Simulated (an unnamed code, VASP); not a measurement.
# Al2Pt in VASP and in the unnamed code

```
CELL_PARAMETERS angstrom
0.00000 2.99527 2.99527
2.99527 0.00000 2.99527
2.99527 2.99527 0.00000
ATOMIC_POSITIONS crystal
Al 0.25000 0.25000 0.25000
Al 0.75000 0.75000 0.75000
Pt 0.00000 0.00000 0.00000
```

Alike in both runs: task single point; functional PBE; k mesh 6 × 6 × 6; occupations gaussian, width 0.1 eV; no spin polarisation.

|  | VASP | unnamed code |
| --- | --- | --- |
| version | VASP 6.6.1 | unnamed code |
| potentials or method | VASP PAW PBE potentials, release 64 (Al, Pt) | scalar-relativistic, plane waves, PAW |
| plane-wave cutoff (eV) | 520 | 420 |
| valence electrons in the cell | 16 | 24 |

```csv
,VASP,unnamed code,unnamed code less VASP
gap on the k mesh at the Fermi level (eV),none,none,-
pressure (GPa),-3.0,-2.8,+0.16
```

A gap of «none» marks a metal or a gap that the smearing closes. The functional is the same, so the differences come from potentials, cutoffs and numerics. The two sets of potentials don't hold the same shells in valence.

Spin-orbit coupling is left out, which matters for the levels of Pt.
